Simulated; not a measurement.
The cell is CsPbCl3 (Amm2) from a database of computed structures; cell and atoms were relaxed with r2SCAN. It is orthorhombic, Amm2 (No. 38); a = 5.760 Å, b = 11.126 Å, c = 11.126 Å in the conventional setting, 35.65 Å³ an atom. Cs has 8 Cl at 3.57–3.94 Å; Pb has 6 Cl at 2.86–2.88 Å; Cl has 2 Pb at 2.86 Å and 2 Cs at 3.57 Å; Cl has 2 Pb at 2.88 Å and 4 Cs at 3.93–3.94 Å; Cl has 2 Pb at 2.86 Å and 2 Cs at 3.58 Å.

4 runs of a PAW code on this cell differ in the functional (and in the settings that go with it). Levels are in eV from each run's valence top; v1 is the last filled band, c1 the first empty one.

Run A, mean stress -0.1 GPa (compression positive):

| point | v5 | v3 | v1 | c1 | c2 | c3 |
| --- | --- | --- | --- | --- | --- | --- |
| Γ | -2.58 | -2.52 | -0.80 | 4.69 | 4.69 | 5.79 |
| Y | -2.75 | -2.64 | -1.73 | 4.99 | 4.99 | 7.12 |
| Z | -2.44 | -2.35 | 0.00 | 3.94 | 4.15 | 4.15 |
| A₀ | -2.67 | -2.41 | -0.84 | 4.44 | 4.44 | 4.59 |

Run B, mean stress -2.1 GPa (compression positive):

| point | v5 | v3 | v1 | c1 | c2 | c3 |
| --- | --- | --- | --- | --- | --- | --- |
| Γ | -1.89 | -1.83 | -0.65 | 2.80 | 2.80 | 3.72 |
| Y | -2.04 | -1.94 | -1.40 | 3.06 | 3.06 | 5.07 |
| Z | -1.78 | -1.66 | 0.00 | 2.07 | 2.28 | 2.28 |
| A₀ | -1.98 | -1.72 | -0.70 | 2.56 | 2.56 | 2.70 |

Run C, mean stress 0.0 GPa (compression positive):

| point | v5 | v3 | v1 | c1 | c2 | c3 |
| --- | --- | --- | --- | --- | --- | --- |
| Γ | -2.12 | -2.05 | -0.70 | 3.37 | 3.37 | 4.54 |
| Y | -2.27 | -2.16 | -1.50 | 3.65 | 3.65 | 5.64 |
| Z | -2.00 | -1.89 | 0.00 | 2.66 | 2.86 | 2.86 |
| A₀ | -2.20 | -1.94 | -0.74 | 3.13 | 3.13 | 3.28 |

Run D, mean stress +0.3 GPa (compression positive):

| point | v5 | v3 | v1 | c1 | c2 | c3 |
| --- | --- | --- | --- | --- | --- | --- |
| Γ | -2.55 | -2.49 | -0.80 | 4.53 | 4.53 | 5.65 |
| Y | -2.71 | -2.60 | -1.71 | 4.82 | 4.82 | 6.97 |
| Z | -2.41 | -2.32 | 0.00 | 3.78 | 4.00 | 4.00 |
| A₀ | -2.63 | -2.38 | -0.83 | 4.28 | 4.28 | 4.43 |

**Question.** Match the runs to LDA, r2SCAN, DDH-PBE0, r2SCAN0.

**Answer.** A is r2SCAN0, B is LDA, C is r2SCAN, D is DDH-PBE0. In order of the gap: LDA 2.07, r2SCAN 2.66, DDH-PBE0 3.78, r2SCAN0 3.94 eV.

The values are computed, spin-unpolarised, and not measurements.

Spin-orbit coupling is left out; in compounds of Pb, Bi, Tl or Hg it can lower a gap by up to about 1 eV, split its edges or invert the bands.

The stress of a hybrid is loosely converged in these runs.

The meshes of the hybrids are coarse, so their gaps aren't converged to the digits shown.

Time and hardware: 8 timed runs behind this (inputs of 10 atoms) took 15 s to 4.9 min of wall time each (median 72 s), on 2 threads of AMD EPYC 7R13 (Zen 3), plus one NVIDIA H100 GPU for 2 of the runs. For example: LDA single point, 15 s on 2 threads; r2SCAN single point, 36 s on 2 threads; PBE band structure, 49 s on 2 threads; r2SCAN0 single point, 51 s on one NVIDIA H100 GPU, with 2 threads; PBE relaxation, 1.8 min on 2 threads; r2SCAN relaxation, 2.1 min on 2 threads. Launch command of the longest: `dft run input.yaml --threads 2 --pin off --max-ram 20275MiB --backend cpu --events-out ev --progress --plain --runs-dir out`. The times give a sense of scale, and aren't a controlled comparison. The hosts were shared with other jobs. The program was a development build.
